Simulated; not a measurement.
CaZn: the effect of functional

Crystal: CaZn.

```
Zn Ca
1.0
     0.00000    3.08872    3.08872
     3.08872    0.00000    3.08872
     3.08872    3.08872    0.00000
Zn Ca
1 1
Direct
  0.50000 0.50000 0.50000
  0.00000 0.00000 0.00000
```

The cell comes from a database or a generator and needn't be the stable form of this composition.

Alike in all runs:

- Program: an electronic-structure code
- Task: projected density of states
- Potentials or basis: built-in PAW
- k mesh: 4 × 4 × 4
- Occupations: fermi-dirac, width 0.05 eV
- Spin: no spin polarisation

```csv
functional,cutoff,pressure (GPa)
LDA,420 eV (not typed: the program's choice for these potentials),-3.1
PBEsol,420 eV (not typed: the program's choice for these potentials),?
r2SCAN,500 eV (not typed: the program's choice for these potentials),-0.7
HSE06,420 eV (not typed: the program's choice for these potentials),0.5
PBE0,420 eV (not typed: the program's choice for these potentials),0.3
r2SCAN0,500 eV (not typed: the program's choice for these potentials),0.0
```

What does the run with functional PBEsol give?

Pressure -1.6 GPa.

Caveats: all runs use coarse meshes; the PAW data sets come from PBE, with cores solved anew for the run's functional, which leaves a small shift of forces and pressure; the thresholds are loose for stress (some runs).

Time and hardware: 6 timed runs behind this (inputs of 2 atoms) took 0.72 to 14 s of wall time each (median 5.5 s), on 2 threads of Arm Neoverse V2. Launch command: `dft run input.yaml --threads 2 --pin off --max-ram 5632MiB --backend cpu --events-out ev --progress --plain --runs-dir out`. The hosts were shared, and the program was a development build.
